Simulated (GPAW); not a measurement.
Crystal: ZrO2.

```xyz
12
Lattice="5.2600 0.0000 0.0000 0.0000 5.0680 0.0000 0.0000 0.0000 5.0770" Properties=species:S:1:pos:R:3 pbc="T T T"
Zr    2.7878    3.7148    1.2692
Zr    2.4722    1.3532    3.8077
Zr    0.1578    1.3532    1.2692
Zr    5.1022    3.7148    3.8077
O     3.8345    2.3465    2.5385
O     1.4255    2.7215    0.0000
O     1.2045    2.7215    2.5385
O     4.0555    2.3465    0.0000
O     4.5289    4.7234    2.0003
O     0.7311    0.3446    4.5388
O     1.8989    0.3446    2.0003
O     3.3611    4.7234    4.5388
```

Measurements of this composition are mostly on another form, of space group No. 14.

Base run:

* Program: GPAW 26.7.0
* Functional: PBE
* Potentials or basis: GPAW PAW data sets (gpaw-data 1.2.1)
* Cutoff: 800 eV
* Basis: pw
* k mesh: 4 × 4 × 4
* Occupations: fermi-dirac, width 0.05 eV
* Spin: no spin polarisation
* Hubbard terms: Zr d U = 8 eV

Its results: band gap on the k mesh 5.72 eV, indirect (least direct gap 5.97 eV); pressure 23.2 GPa; largest force 0.738 eV/Å.

**Question.** After a change of settings the same cell gave: band gap on the k mesh 5.06 eV, indirect (least direct gap 5.31 eV); pressure 15.6 GPa; largest force 0.472 eV/Å. Which change was it?
A. hubbard terms from Zr d U = 8 eV to Zr d U = 2 eV
B. hubbard terms from Zr d U = 8 eV to Zr d U = 5 eV
C. hubbard terms from Zr d U = 8 eV to none

**Answer.** B.

Not every run made on this cell is shown here.

Wall times with 12 atoms in the input: PBE+U single point (4 runs), 7.2 to 15 min each; PBE band structure, 27 min. They ran on one thread of various Arm Neoverse and Intel Xeon processors. Each time covers all that its run computed. The hosts were shared with other jobs, which can slow a run.
